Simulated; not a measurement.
The system is ZrO2.

```xyz
12
Lattice="5.2600 0.0000 0.0000 0.0000 5.0680 0.0000 0.0000 0.0000 5.0770" Properties=species:S:1:pos:R:3 pbc="T T T"
Zr    2.7878    3.7148    1.2692
Zr    2.4722    1.3532    3.8077
Zr    0.1578    1.3532    1.2692
Zr    5.1022    3.7148    3.8077
O     3.8345    2.3465    2.5385
O     1.4255    2.7215    0.0000
O     1.2045    2.7215    2.5385
O     4.0555    2.3465    0.0000
O     4.5289    4.7234    2.0003
O     0.7311    0.3446    4.5388
O     1.8989    0.3446    2.0003
O     3.3611    4.7234    4.5388
```

Measurements of this composition are mostly on another form, of space group No. 14.

Program: an electronic-structure code. Alike in all runs: potentials or basis built-in PAW; cell as given; smearing fermi-dirac 0.05 eV.

**Question.** Order these runs on this cell by their pressure, lowest first.
A. level PBEsol; spin SOC, no magnetisation; k mesh 5 × 5 × 5; cutoff (eV) 420; points for each segment of the path 10
B. level PBE; spin off; k mesh 7 × 7 × 7; cutoff (eV) 420
C. level r2SCAN; spin off; k mesh 5 × 5 × 5; cutoff (eV) 500; points for each segment of the path 10

**Answer.** A (-0.9 GPa), C (2.5 GPa), B (6.2 GPa).

Caveats: the PAW data sets come from PBE, with cores solved anew for the run's functional, which leaves a small shift of forces and pressure (some runs).

Wall-clock times with 12 atoms in the input: PBE single point, 32 s; r2SCAN band structure, 1.7 min; PBEsol band structure with spin-orbit coupling, 5.7 min. They ran on 4 threads of Arm Neoverse N1. Each time covers all that its run computed. The hosts were shared, and the program was a development build.
